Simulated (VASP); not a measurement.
A run of VASP 6.6.1 is set up as follows.

The input INCAR:

```
PREC = Accurate ; ENCUT = 500
EDIFF = 1E-6 ; ISMEAR = 0
SIGMA = 0.05 ; LREAL = False
LASPH = True ; NELM = 150
ALGO = Fast ; ISIF = 2
LWAVE = False ; LCHARG = False
ISPIN = 2 ; MAGMOM = 0.6 1
LORBIT = 11 ; LMAXMIX = 4
GGA = PS ; NBANDS = 22
```

KPOINTS

```
regular mesh
0
Gamma
  12 12 7
```

File POSCAR:

```
CuNi
2.4716
    0.999985517964      0.000000000000      0.000000000000
   -0.499992758982      0.866012861992      0.000000000000
    0.000000000000      0.000000000000      1.658833832335
Cu Ni
1 1
Direct
    0.0000000000      0.0000000000      0.5000000000
    0.6666666667      0.3333333333      0.0000000000
```

Potentials or basis: VASP PAW PBE potentials, release 64 (Cu, Ni).

Command:

```sh
$ cat potpaw_PBE.64/Cu/POTCAR potpaw_PBE.64/Ni/POTCAR > POTCAR
$ mpirun -np 1 vasp_std > vasp.out
```

Estimate the net moment.

0.00 μB per cell.

Estimate the pressure.

-1.1 GPa.

Estimate the band gap on the k mesh.

none (metal or under the smearing width).

Stress tensor (GPa, compression positive):
```
-1.22  0.00  0.00
 0.00 -1.22  0.00
 0.00  0.00 -0.74
```

Caveat: the PAW data sets were made with another functional, which shifts forces and pressure a little.

Time and hardware: the PBEsol single point behind this (2 atoms in its input) took 2.2 min of wall time on one MPI rank of Intel Xeon Platinum 8175M (Skylake/Cascade Lake). The host was shared with other jobs.
